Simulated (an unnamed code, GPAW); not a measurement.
AlGaAs$_{2}$: GLLB-SC, run from Python

These are simulated results from GPAW 26.7.0, not measurements. The cell began as a database structure and was relaxed with r2SCAN in plane waves (unnamed code). It may be hypothetical. All runs are without spin polarisation.

The symmetry is R3m (No. 160, trigonal); a = 4.013 Å, c = 19.639 Å in the conventional setting, 22.83 Å³ an atom. Al has 4 As at 2.45–2.46 Å; Ga has 4 As at 2.46 Å; As has 1 Al at 2.46 Å and 3 Ga at 2.46 Å; As has 3 Al at 2.45 Å and 1 Ga at 2.46 Å.

GLLB-SC is a model potential. Its fundamental gap is the Kohn-Sham gap plus a derivative discontinuity, which the script evaluates at the band edges among the listed k points. Its total energy isn't variational and serves nothing here.

run.py reads:

```python
import json
from ase import Atoms
from gpaw import GPAW, PW, FermiDirac

atoms = Atoms(['Al', 'Ga', 'As', 'As'],
              cell=[[2.006568, 1.158493, 6.54619], [-2.006568, 1.158493, 6.54619], [-0.0, -2.316985, 6.54619]],
              scaled_positions=[[0.999671, 0.999671, 0.999671], [0.500187, 0.500187, 0.500187], [0.124864, 0.124864, 0.124864], [0.625279, 0.625279, 0.625279]],
              pbc=True)
calc = GPAW(mode=PW(400), xc='GLLBSC', kpts={'size': (6, 6, 6), 'gamma': True},
            occupations=FermiDirac(0.02), maxiter=100, legacy_gpaw=True, txt='gpaw.txt')
atoms.calc = calc
res = {'energy': atoms.get_potential_energy(force_consistent=True)}
res['electrons'] = calc.get_number_of_electrons()
res['k'] = calc.get_ibz_k_points().tolist()
res['levels'] = [calc.get_eigenvalues(kpt=i).tolist() for i in range(len(res['k']))]
points = [[0.0, 0.0, 0.0], [-0.5, -0.5, -0.5], [-0.5, -0.187546, -0.812454], [-0.187546, 0.187546, -0.5], [0.0, 0.0, -0.5], [0.0, 0.343773, -0.343773], [-0.343773, 0.0, -0.656227], [-0.5, 0.0, -0.5]]
bands = calc.fixed_density(kpts=points, symmetry='off', nbands=round(res['electrons']) // 2 + 6, convergence={'bands': -2}, txt='bands.txt')
res['points'] = [bands.get_eigenvalues(kpt=i).tolist() for i in range(len(points))]
homo, lumo = bands.get_homo_lumo()
potential = calc.hamiltonian.xc.response.calculate_discontinuity_potential(homo, lumo)
res['discontinuity'] = bands.hamiltonian.xc.response.calculate_discontinuity(potential)
json.dump(res, open('results.json', 'w'))
print('free energy (eV):', round(res['energy'], 5))
```

Command: `python run.py`.

The log gpaw.txt, trimmed of paths, versions and times, then the last line on the terminal. An iter line gives the energy in eV and the logarithms of the changes of orbitals (plane waves alone) and density (c: converged):

```
___ ___ ___ _ _ _
 |   |   |_  | | | |

 | | | | | . | | | |

 |__ |  _|___|_____|  26.7.0
 |___|_|

Input parameters:
  kpts: {gamma: True,
         size: (6, 6, 6)}
  maxiter: 100
  mode: {ecut: 400.0,
         name: pw}
  occupations: {fixmagmom: False,
                name: fermi-dirac,
                width: 0.02}
  xc: GLLBSC

System changes: positions, numbers, cell, pbc, initial_charges, initial_magmoms

Initialize ...

species:
  Al:
    name:    Aluminium
    Z:       13.0
    valence: 3
    core:    10
    charge:  0.0  # [|e|]
    compensation charges:
      type: gauss
      rc: 0.34  # [Å]
      lmax: 2
    cutoffs:
      filter: 1.91  # [Å]
      core: 2.36  # [Å]
    projectors
    | kind |    occ | energy [eV] | rcut [Å] |

    |------|--------|-------------|----------|

    |   3s |  2.000 |      -7.950 |    1.085 |

    |   3p |  1.000 |      -3.225 |    1.085 |

    |    s |        |      19.261 |    1.085 |

    |    p |        |      23.986 |    1.085 |

    |    d |        |       0.000 |    1.085 |

    Using partial waves for Al as LCAO basis

  Ga:
    name:    Gallium
    Z:       31.0
    valence: 3
    core:    28
    charge:  0.0  # [|e|]
    compensation charges:
      type: gauss
      rc: 0.37  # [Å]
      lmax: 2
    cutoffs:
      filter: 2.06  # [Å]
      core: 4.02  # [Å]
    projectors
    | kind |    occ | energy [eV] | rcut [Å] |

    |------|--------|-------------|----------|

    |   4s |  2.000 |      -9.380 |    1.164 |

    |   4p |  1.000 |      -3.146 |    1.164 |

    |    s |        |      17.831 |    1.164 |

    |    p |        |      24.065 |    1.164 |

    |    d |        |       0.000 |    1.164 |

    Using partial waves for Ga as LCAO basis

  As:
    name:    Arsenic
    Z:       33.0
    valence: 5
    core:    28
    charge:  0.0  # [|e|]
    compensation charges:
      type: gauss
      rc: 0.33  # [Å]
      lmax: 2
    cutoffs:
      filter: 1.87  # [Å]
      core: 2.96  # [Å]
    projectors
    | kind |    occ | energy [eV] | rcut [Å] |

    |------|--------|-------------|----------|

    |   4s |  2.000 |     -16.478 |    1.058 |

    |   4p |  3.000 |      -7.456 |    1.058 |

    |    s |        |      10.734 |    1.058 |

    |    p |        |      19.755 |    1.058 |

    |    d |        |       0.000 |    1.058 |

    Using partial waves for As as LCAO basis

Reference energy: -182350.997833  # eV

Spin-paired calculation

Convergence criteria:
 Maximum [total energy] change in last 3 cyles: 0.0005 eV / valence electron
 Maximum integral of absolute [dens]ity change: 0.0001 electrons / valence electron
 Maximum integral of absolute [eigenst]ate change: 4e-08 eV^2 / valence electron
 Maximum number of scf [iter]ations: 100
 (Square brackets indicate name in SCF output, whereas a 'c' in
 the SCF output indicates the quantity has converged.)

Symmetries present (total): 2

  ( 1  0  0)  ( 0  1  0)
  ( 0  1  0)  ( 1  0  0)
  ( 0  0  1)  ( 0  0  1)

216 k-points: 6 x 6 x 6 Monkhorst-Pack grid + [1/12,1/12,1/12]
68 k-points in the irreducible part of the Brillouin zone
       k-points in crystal coordinates                weights
   0:     0.00000000    0.00000000    0.00000000          1/216
   1:     0.00000000    0.00000000    0.16666667          2/216
   2:     0.00000000    0.00000000    0.33333333          2/216
   3:     0.00000000    0.00000000    0.50000000          1/216
   4:     0.16666667   -0.16666667    0.00000000          2/216
   5:     0.16666667   -0.16666667    0.16666667          4/216
   6:     0.16666667   -0.16666667    0.33333333          4/216
   7:     0.16666667   -0.16666667    0.50000000          2/216
   8:     0.16666667    0.00000000   -0.33333333          4/216
   9:     0.16666667    0.00000000   -0.16666667          4/216
          ...
  67:     0.50000000    0.50000000    0.50000000          1/216

Wave functions: Plane wave expansion
  Cutoff energy: 400.000 eV
  Number of coefficients (min, max): 1638, 1701
  Pulay-stress correction: 0.000000 eV/Ang^3 (de/decut=0.000000)
  Using FFTW library
  ScaLapack parameters: grid=1x1, blocksize=None
  Wavefunction extrapolation:
    Improved wavefunction reuse through dual PAW basis

Occupation numbers: Fermi-Dirac:
  width: 0.0200  # eV

Eigensolver
   Davidson(niter=2)

Densities:
  Coarse grid: 35*35*35 grid
  Fine grid: 70*70*70 grid
  Total Charge: 0.000000

Density mixing:
  Method: separate
  Backend: msr1
  Linear mixing parameter: 0.05
  old densities: 10
  Width of damping distribution: 1.1
  Damping of long wavelength oscillations: 20

Hamiltonian:
  XC and Coulomb potentials evaluated on a 70*70*70 grid
  Using the GLLBSC Exchange-Correlation functional
  External potential:
    NoExternalPotential

XC parameters: GLLBSC functional being used consists of
  -----------------------------------------------------------------------
  | Weight | Module     | Description                                   |

  -----------------------------------------------------------------------
  |  1.000 | SCREENING  | GGA_X_PBE_SOL with 2 nearest neighbor stencil |

  |  1.000 | RESPONSE   | eps=0.0500 eV                                 |

  |  1.000 | XC         | GGA_C_PBE_SOL with 2 nearest neighbor stencil |

  -----------------------------------------------------------------------

Total number of cores used: 1

Number of atoms: 4
Number of atomic orbitals: 16
Number of bands in calculation: 14
Number of valence electrons: 16
Bands to converge: occupied

... initialized

Initializing position-dependent things.

Density initialized from atomic densities
Creating initial wave functions:
  14 bands from LCAO basis set
Positions:
   0 Al    -0.000000    0.000001   19.632109    ( 0.0000,  0.0000,  0.0000)
   1 Ga     0.000000    0.000001    9.822957    ( 0.0000,  0.0000,  0.0000)
   2 As    -0.000000    0.000000    2.452150    ( 0.0000,  0.0000,  0.0000)
   3 As     0.000000    0.000001   12.279585    ( 0.0000,  0.0000,  0.0000)

Unit cell:
           periodic     x           y           z      points  spacing
  1. axis:    yes    2.006568    1.158493    6.546190    35     0.0978
  2. axis:    yes   -2.006568    1.158493    6.546190    35     0.0978
  3. axis:    yes   -0.000000   -2.316985    6.546190    35     0.0978

  Lengths:   6.944136   6.944136   6.944136
  Angles:   33.591244  33.591244  33.591242

Effective grid spacing dv^(1/3) = 0.1287

iter:   1   -18.598297
iter:   2   -19.481191   -1.37  -0.76
iter:   3   -19.656263   -0.72  -0.74
iter:   4   -18.577019   -1.60  -0.72
iter:   5   -18.749450   -1.96  -1.12
iter:   6   -18.814878   -3.18  -1.47
iter:   7   -18.799632   -4.60  -1.44
iter:   8   -18.809580   -3.20  -1.45
iter:   9   -18.783457   -4.14  -1.75
iter:  10   -18.783401   -4.19  -1.91
iter:  11   -18.764046   -4.16  -2.16
iter:  12   -18.764614   -5.46  -3.23
iter:  13   -18.763069c  -6.43  -3.60
iter:  14   -18.762891c  -7.24  -4.00c
iter:  15   -18.762644c  -7.90c -4.24c

Converged after 15 iterations.

Energy contributions relative to reference atoms: (reference = -182350.997833)

Kinetic:        +80.915139
Potential:      -72.610720
External:        +0.000000
XC:             -27.450011
Entropy (-ST):   -0.000000
Local:           +0.382948
SIC:             +0.000000
--------------------------
Free energy:    -18.762644
Extrapolated:   -18.762644

GLLBSC response reference energy: 3.81661 eV (from HOMO)

Showing only first 2 kpts
 Kpt  Band  Eigenvalues  Occupancy
  0     6      3.81662    2.00000
  0     7      3.81665    2.00000
  0     8      4.96321    0.00000
  0     9      6.17061    0.00000

  1     6      3.27666    2.00000
  1     7      3.37430    2.00000
  1     8      6.39084    0.00000
  1     9      7.17937    0.00000

Fermi level: 4.59135

Gap: 1.147 eV
Transition (v -> c):
  (s=0, k=0, n=7, [0.00, 0.00, 0.00]) -> (s=0, k=0, n=8, [0.00, 0.00, 0.00])
No difference between direct/indirect transitions

free energy (eV): -18.76264
```

The gap in the log is over the mesh alone; results.json adds the listed points. GLLB-SC gives a gap of 1.55 eV (1.147 eV Kohn-Sham over the listed points plus 0.408 eV discontinuity). On the same cell, plane-wave PBE (unnamed code, 8×8×8 k points and the special points) gives a gap of 0.88 eV and r2SCAN a gap of 1.34 eV; on shared hosts these took about 8.2 and 18 core-seconds on the 4-atom cell. Semilocal gaps usually lie below measured ones.

Spin-orbit coupling is left out.
